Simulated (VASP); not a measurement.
# Al2Os under changes of volume

One of the cells (14.052 Å³/atom); the others are scaled copies at fixed shape and fractional positions:

```
CELL_PARAMETERS angstrom
-1.58811 1.58811 4.17876
1.58811 -1.58811 4.17876
1.58811 1.58811 -4.17876
ATOMIC_POSITIONS crystal
Os 0.00000 0.00000 0.00000
Al 0.66133 0.66133 0.00000
Al 0.33867 0.33867 0.00000
```

The cell comes from a database or a generator and needn't be the stable form of this composition.

- Program: VASP 6.6.1
- Functional: PBE
- Potentials or basis: VASP PAW PBE potentials, release 64 (Os, Al)
- Cutoff: 520 eV
- k mesh: 12 × 12 × 12
- Occupations: fermi-dirac, width 0.05 eV
- Spin: no spin polarisation

```tsv
volume (Å³/atom)	energy over the lowest point (meV/atom)	pressure (GPa)	gap on the mesh (eV)	largest force (eV/Å)
12.950	?	?	?	?
13.226	35.67	14.0	0.37	0.270
13.501	15.84	9.0	0.37	0.188
14.052	0.00	0.4	0.36	0.041
14.328	2.42	-3.3	0.35	0.025
14.603	10.81	-6.5	0.34	0.085
```

Q: What does the run at 12.950 Å³/atom give?

A: Energy over the lowest point 64.63 meV/atom; pressure 19.6 GPa; gap on the mesh 0.37 eV; largest force 0.360 eV/Å.

Worked out: A Birch-Murnaghan fit of order 3 (a polynomial in V^(-2/3)) to the other rows has its minimum at 14.08 Å³/atom with B0 = V·E''(V) = 195 GPa and B' = 4.5 at fixed shape and positions, which overstates the stiffness. It gives 64.78 meV/atom at 12.950 Å³/atom, against the run's 64.63, and -dE/dV = 19.8 GPa, against 19.6. A straight line through the other rows of the gap, of slope -0.304 eV per unit of ln V, extrapolates to 0.38 eV, against the run's 0.37.

Energies are extrapolated to zero smearing.

Caveats: spin-orbit coupling is left out, which moves the levels of the heavy elements.

A mesh can miss the band edges.

Time and hardware: 6 timed runs behind this (PBE equation of state; inputs of 3 atoms) needed 79 s to 1.9 min of wall time each (median 84 s), on one MPI rank of AMD EPYC 9R45 (Zen 5). Launch command: `mpirun -np 1 vasp_std > vasp.out`. The hosts were shared, so the times are rough.
